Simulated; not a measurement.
Structure from Materials Project entry mp-635413 (possibly hypothetical), not relaxed further.

Input and log of a run on Cs$_{3}$Bi: DFT, r2SCAN, all-electron LAPW, scalar-relativistic.

Command: `dft run input.yaml --threads 1 --pin off --max-ram 4096MiB --backend cpu --events-out ev --progress --plain --runs-dir out` The run took 52 s on 1 thread of Intel(R) Xeon(R) 6975P-C (Granite Rapids), on a shared host, peak memory 0.67 GiB.

```yaml
crystal:
  lattice:
    - [0.0, 4.696593825, 4.696593825]
    - [4.696593825, 0.0, 4.696593825]
    - [4.696593825, 4.696593825, 0.0]
  atoms:
    - { symbol: Cs, position: [0.25, 0.25, 0.25] }
    - { symbol: Cs, position: [0.75, 0.75, 0.75] }
    - { symbol: Cs, position: [0.5, 0.5, 0.5] }
    - { symbol: Bi, position: [0.0, 0.0, 0.0] }
kpoints:
  mp_grid: { grid: [8, 8, 8] }
  band_path:
    path:
      - [0.0, 0.0, 0.0]
      - [0.5, 0.0, 0.5]
      - [0.625, 0.25, 0.625]
      - [0.375, 0.375, 0.75]
      - [0.0, 0.0, 0.0]
      - [0.5, 0.5, 0.5]
      - [0.5, 0.25, 0.75]
      - [0.5, 0.0, 0.5]
    npoints: 14
scf:
  occupations: { method: fermi_dirac, width: 0.03 }
hamiltonian:
  xc: r2scan
  pseudopotentials: { kind: all_electron, lapw: { basis_error: 0.0005 } }
output:
  forces: true
  stress: true
  eigenvalues: true
  populations: true
  dos: { projected: true, de: 0.2, e_range: [-14, 8] }
```

The log:

```
Cs: projections on atomic orbitals take those of the free atom 1s2 2s2 2p6 3s2 3p6 3d10 4s2 4p6 4d10 5s2 5p6 6s1, of charge +0.00 (hamiltonian.pseudopotentials.projection_atoms)
Bi: projections on atomic orbitals take those of the free atom 1s2 2s2 2p6 3s2 3p6 3d10 4s2 4p6 4d10 4f14 5s2 5p6 5d10 6s2 6p3, of charge +0.00 (hamiltonian.pseudopotentials.projection_atoms)
LAPW: plane waves up to 5.106 Å⁻¹, error target 5.0e-4 eV per atom; small_component_spin mean_spin; Cs in spheres of 1.975 Å, 25 of its electrons in bands, Dirac shells []; Bi in spheres of 2.092 Å, 37 of its electrons in bands, Dirac shells []
Engine: dft
Pseudopotentials: kind: all_electron
Pseudopotential: Cs, LAPW, valence charge 25, Koelling and Harmon's equation, gaussian nucleus
Pseudopotential: Bi, LAPW, valence charge 37, Koelling and Harmon's equation, gaussian nucleus
Functional definition: r2SCAN
  parameter k0 = 0.174
  parameter k1 = 0.065
  parameter a1 = 4.9479
  exchange = r2scan_x(k0 = k0, k1 = k1, a1 = a1)
  correlation = r2scan_c
Crystal: 4 atoms, lattice volume = 207.195 Å³
Basis set: ecut = 99.31910796754349 eV, 459 PW (Γ), exchange–correlation at level 3
Bands: 68, of which v1, the nominal top of the filled ones, is band 56 counted from 1 (55 counted from 0)
Symmetry: 48 space group operations
Space group: Fm-3m (ITA 225), of the structure as read, at distance tolerance 5.9e-5 Å
k-points: 29 of 512
Non-local potential: Cs, projectors of the file, none
Non-local potential: Bi, projectors of the file, none
Initial density: superposition of atomic densities (chi_scale 0.1, normalization cell, long waves kept (reshape's long-wave potential 0.00 eV rms))
Initial wavefunctions: plane waves of lowest kinetic energy (no species holds an atomic orbital)
Functional: x = r2scan, c = r2scan; τ floored in thin density (d = 2e-4 eV/Å³)
iter 1 solved again at ethr=3.25e-3 eV; its pass at ethr=1.00e-1 eV (dr2=3.64e0 eV) is discarded
SCF iter   1: F=—  HF=-1221519.296436 eV  |F-HF|=—  |Δ(HF+E_count)|=         —  Δρ=1.77e-2  dr2=3.64e0  dr2_τ=1.38e-1  ethr=3.25e-3  ⟨swp⟩=2.3  Hψ=11127  notcnv=0
preconditioner: auto → Resta (q_TF=auto, 2.462 Å⁻¹)  ε∞=2.3  [insulator: Δε(μ)=1.885 eV  Ē_g=11.523 eV  σ=0.030 eV  W_gap=1.00  n_scr=58 (ndim 8)  ℏωp=13.2 eV  f_vac=0.098  D(μ)=0.00/eV (n_scr^D=0)  ε∞_Penn≈2.3]
SCF iter   2: F=—  HF=-1221517.909177 eV  |F-HF|=—  |Δ(HF+E_count)|=    1.39e0  Δρ=6.73e-3  dr2=5.52e-1  dr2_τ=4.06e-1  ethr=3.25e-3  ⟨swp⟩=2.7  Hψ=6268  notcnv=0
SCF iter   3: F=—  HF=-1221517.909498 eV  |F-HF|=—  |Δ(HF+E_count)|=   3.21e-4  Δρ=3.74e-3  dr2=1.69e-1  dr2_τ=1.62e-2  ethr=4.93e-4  ⟨swp⟩=2.0  Hψ=6511  notcnv=0
iter 4 solved again at ethr=1.78e-6 eV; its pass at ethr=1.51e-4 eV (dr2=1.99e-3 eV) is discarded
SCF iter   4: F=—  HF=-1221517.944990 eV  |F-HF|=—  |Δ(HF+E_count)|=         —  Δρ=9.17e-4  dr2=1.99e-3  dr2_τ=2.10e-1  ethr=1.78e-6  ⟨swp⟩=2.1  Hψ=10508  notcnv=0
the basis was enlarged: its passes take 3.7 MiB over the memory plan, 1 of 1 planned eigensolver slots
SCF iter   5: F=—  HF=-1221517.940206 eV  |F-HF|=—  |Δ(HF+E_count)|=   4.78e-3  Δρ=2.90e-4  dr2=2.47e-4  dr2_τ=4.08e-3  ethr=1.78e-6  ⟨swp⟩=3.0  Hψ=7099  notcnv=0
SCF iter   6: F=—  HF=-1221517.940693 eV  |F-HF|=—  |Δ(HF+E_count)|=   4.87e-4  Δρ=1.26e-4  dr2=5.71e-5  dr2_τ=6.34e-6  ethr=2.21e-7  ⟨swp⟩=3.0  Hψ=6620  notcnv=0
SCF iter   7: F=—  HF=-1221517.940778 eV  |F-HF|=—  |Δ(HF+E_count)|=   8.57e-5  Δρ=3.39e-5  dr2=5.59e-6  dr2_τ=6.90e-6  ethr=5.09e-8  ⟨swp⟩=3.0  Hψ=6642  notcnv=0
SCF iter   8: F=—  HF=-1221517.940784 eV  |F-HF|=—  |Δ(HF+E_count)|=   5.87e-6  Δρ=6.21e-6  dr2=1.75e-7  dr2_τ=8.20e-6  ethr=4.99e-9  ⟨swp⟩=3.0  Hψ=6561  notcnv=0
SCF iter   9: F=-1221517.940784 eV  HF=-1221517.940784 eV  |F-HF|=2.33e-10  |Δ(HF+E_count)|=   3.42e-7  Δρ=2.77e-6  dr2=3.32e-8  dr2_τ=5.63e-8  ethr=1.56e-10  ⟨swp⟩=3.0  Hψ=6554  notcnv=0
SCF 1 converged in 9 iterations: F = -1221517.940784 eV  dr2 = 3.32e-8
NSCF: frozen V_eff on 99 k-points
SCF converged after 9 iterations
Free energy (F): -1221517.940784 eV
Harris-Foulkes:  -1221517.940784 eV  (|F-HF|=2.33e-10)
Internal energy: -1221517.940784 eV  (E = F + TS)
E sigma→0 (E₀):  -1221517.940784 eV
Entropy (-TS):   -0.000000 eV (-0.000 meV/atom)
Fermi energy:    8.776511 eV
--- Per-component energies (eV) ---
  E_band       = -7601.421100
  E_kinetic    = 1353788.343854
  E_xc         = -26686.841277
  E_electrostatic = -2548619.443361  (all electrons and nuclei)
  E_smearing   = -0.000000  (= −TS)
  E_closure    = 0.000000  (closes the sum)
  Σ components = -1221517.940784   (vs F -1221517.940784, Δ=0.00e0)
  Basis errors (estimates in eV, not in F): energy 3.3e-4 per atom: plane waves 3.0e-4 (2.1e-4 summed), levels above the bands 4.7e-78, relativity 6.5e-7, radial functions 2.3e-5, core shells 2.6e-7; eigenvalues (radial functions only) 1.4e-6; not estimated: angular momenta, meshes, grids; target (lapw.basis_error) 5.0e-4; muffin-tin radii Cs 1.975 Å, Bi 2.092 Å
--- Forces (eV/Å), atoms counted from 1 ---
  atom   1  Cs     0.00000000     0.00000000    -0.00000000
  atom   2  Cs     0.00000000    -0.00000000    -0.00000000
  atom   3  Cs    -0.00000000     0.00000000     0.00000000
  atom   4  Bi    -0.00000000     0.00000000    -0.00000000
  max |Σ_I F_I| component: 1.39e-17 eV/Å
--- Stress (GPa, compression-positive) ---
       -0.078066      -0.000000       0.000000
       -0.000000      -0.078066      -0.000000
        0.000000      -0.000000      -0.078066
  P = ⅓ Tr σ = -0.0781 GPa (-0.781 kbar)
--- Band table (eV; the first three rows and the last of 29) ---
  k-point 0: bands = ["-152.8639", "-152.8639", "-152.8639", "-151.8777", "-151.8777", "-151.8777", "-151.8777", "-151.8777", "-151.8777", "-145.7550", "-139.5729", "-139.5728", "-139.5728", "-139.5728", "-139.5728", "-139.5728", "-139.5728", "-83.3271", "-83.3271", "-83.3271", "-64.1576", "-64.1576", "-64.1576", "-64.1533", "-64.1533", "-63.1732", "-63.1732", "-63.1732", "-63.1732", "-63.1715", "-63.1715", "-63.1715", "-63.1715", "-63.1715", "-63.1715", "-16.0556", "-15.1017", "-15.0666", "-13.0451", "-13.0451", "-13.0451", "-13.0384", "-13.0384", "-2.6043", "-2.6043", "-2.6043", "-1.7302", "-1.7302", "-1.7302", "-1.4009", "-1.4009", "-1.4009", "-0.7556", "7.9778", "7.9778", "7.9778", "9.1288", "9.7893", "9.7893", "11.7116", "11.7116", "11.7116", "13.5724", "13.5724", "13.5724", "14.0280", "14.0280", "14.0280"]
  k-point 1: bands = ["-152.8639", "-152.8639", "-152.8639", "-151.8777", "-151.8777", "-151.8777", "-151.8777", "-151.8777", "-151.8777", "-145.7550", "-139.5729", "-139.5728", "-139.5728", "-139.5728", "-139.5728", "-139.5728", "-139.5728", "-83.3271", "-83.3271", "-83.3271", "-64.1576", "-64.1576", "-64.1576", "-64.1533", "-64.1533", "-63.1732", "-63.1732", "-63.1732", "-63.1732", "-63.1715", "-63.1715", "-63.1715", "-63.1715", "-63.1715", "-63.1715", "-16.0542", "-15.1015", "-15.0685", "-13.0451", "-13.0451", "-13.0449", "-13.0384", "-13.0384", "-2.6124", "-2.6124", "-2.6114", "-1.7160", "-1.7160", "-1.7030", "-1.4769", "-1.4066", "-1.4066", "-0.6876", "7.8006", "7.9577", "7.9577", "9.5411", "9.9631", "9.9631", "11.5006", "11.6496", "11.6496", "13.1483", "13.4048", "13.4048", "13.9120", "13.9120", "14.2857"]
  k-point 2: bands = ["-152.8639", "-152.8639", "-152.8639", "-151.8777", "-151.8777", "-151.8777", "-151.8777", "-151.8777", "-151.8777", "-145.7550", "-139.5729", "-139.5728", "-139.5728", "-139.5728", "-139.5728", "-139.5728", "-139.5728", "-83.3271", "-83.3271", "-83.3271", "-64.1576", "-64.1576", "-64.1576", "-64.1533", "-64.1533", "-63.1732", "-63.1732", "-63.1732", "-63.1732", "-63.1715", "-63.1715", "-63.1715", "-63.1715", "-63.1715", "-63.1715", "-16.0508", "-15.1004", "-15.0741", "-13.0450", "-13.0450", "-13.0445", "-13.0384", "-13.0384", "-2.6312", "-2.6312", "-2.6283", "-1.6899", "-1.6818", "-1.6818", "-1.5537", "-1.4212", "-1.4212", "-0.5815", "7.6339", "7.9279", "7.9279", "10.3197", "10.4197", "10.4197", "11.0600", "11.5196", "11.5196", "12.6261", "13.0112", "13.0112", "13.4993", "13.4993", "14.5127"]
  k-point 28: bands = ["-152.8639", "-152.8639", "-152.8639", "-151.8777", "-151.8777", "-151.8777", "-151.8777", "-151.8777", "-151.8777", "-145.7550", "-139.5729", "-139.5728", "-139.5728", "-139.5728", "-139.5728", "-139.5728", "-139.5728", "-83.3271", "-83.3271", "-83.3271", "-64.1576", "-64.1576", "-64.1576", "-64.1533", "-64.1533", "-63.1732", "-63.1732", "-63.1732", "-63.1732", "-63.1715", "-63.1715", "-63.1715", "-63.1715", "-63.1715", "-63.1715", "-16.0427", "-15.0923", "-15.0923", "-13.0449", "-13.0443", "-13.0443", "-13.0384", "-13.0384", "-2.7691", "-2.6278", "-2.6278", "-1.7923", "-1.7148", "-1.4967", "-1.4967", "-1.4508", "-1.4448", "-0.4429", "7.8691", "7.8691", "8.1726", "10.2487", "10.7176", "10.7176", "11.0533", "11.4417", "12.1150", "12.1150", "12.6962", "12.7778", "12.7778", "13.0207", "13.2068"]
--- Löwdin populations: 4 sites ---
  site symbol       q [e]
     0     Cs     54.3266
     1     Cs     54.3266
     2     Cs     54.2229
     3     Bi     84.7072
  spilling = 0.001680 (of n_electrons = 248.000000)
```
